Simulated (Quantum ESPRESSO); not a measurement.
ScC under changes of volume

One of the cells (12.860 Å³/atom); the others are scaled copies at fixed shape and fractional positions:

```
CELL_PARAMETERS angstrom
0.00000 2.34287 2.34287
2.34287 0.00000 2.34287
2.34287 2.34287 0.00000
ATOMIC_POSITIONS crystal
Sc 0.00000 0.00000 0.00000
C 0.50000 0.50000 0.50000
```

The cell comes from a database or a generator and needn't be the stable form of this composition.

| Quantity | Value |
| --- | --- |
| Program | Quantum ESPRESSO 7.5 |
| Functional | PBE |
| Potentials or basis | SSSP 1.3 efficiency PBE |
| Cutoff | 816 eV |
| Density cutoff | 5987 eV |
| k mesh | 10 × 10 × 10 |
| Occupations | fermi-dirac, width 0.05 eV |
| Spin | no spin polarisation |

| volume (Å³/atom) | energy over the lowest point (meV/atom) | pressure (GPa) |
| --- | --- | --- |
| 12.089 | ? | ? |
| 12.346 | 9.71 | 6.5 |
| 12.603 | 2.17 | 3.0 |
| 12.860 | 0.00 | -0.2 |
| 13.117 | 2.70 | -3.1 |
| 13.375 | 9.79 | -5.7 |
| 13.632 | 20.87 | -8.1 |

Task: What does the run at 12.089 Å³/atom give?

Result: Energy over the lowest point 23.19 meV/atom; pressure 10.4 GPa.

Worked out: A Birch-Murnaghan fit of order 3 (a polynomial in V^(-2/3)) to the other rows has its minimum at 12.84 Å³/atom with B0 = V·E''(V) = 152 GPa and B' = 4.0. It gives 23.18 meV/atom at 12.089 Å³/atom, against the run's 23.19, and -dE/dV = 10.4 GPa, against 10.4.

Energies are extrapolated to zero smearing.

Run times: 7 timed runs behind this (PBE single point; inputs of 2 atoms) needed 9.6 to 11 s of wall time each (median 10 s), on one thread of Intel Xeon Platinum 8488C (Sapphire Rapids). Launch command: `OMP_NUM_THREADS=1 pw.x -in pw.in > pw.out`. The hosts were shared with other jobs, which can slow a run.
